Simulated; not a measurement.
ScF3: how the free axis answers a strain

ScF3, Pm-3m, a = 3.973 Å. The structure is a COD entry; whether it is the stable form wasn't checked. The program: LDA, PAW, 420 eV, Γ-centred 6×6×6 mesh on 4 atoms, Gaussian smearing 0.02 eV; no spin polarisation. Series: uniaxial strain along a, with b, c and atoms relaxed; x is the strain in per cent. y is the change of c in per cent of 3.973 Å.

| x (%) | y (%) |
| --- | --- |
| -3.0 | 0.20 |
| -2.0 | 0.13 |
| -1.0 | 0.06 |
| 0.0 | 0.00 |
| 1.0 | -0.07 |
| 2.0 | ? |
| 3.0 | -0.19 |

**Question.** Fit y = c1 x + c2 x² to the other rows, say what c1 measures, and predict the missing y.

**Answer.** Least squares on the rows shown. y = −0.06485 x + 0.0004511 x². So −c1 = 0.065 is Poisson's ratio for this pair of axes. At x = 2.0 the fit asked for gives -0.13 %. The run gave -0.13 %, the same to the digits shown.

Cost: 14 of the runs behind this (inputs of 4 atoms) needed 1.7 to 21 s of wall time each (median 8.6 s), on one thread of Arm Neoverse V1 or Intel Xeon at 2.7 GHz. The hosts were shared with other jobs. The program was a development build.
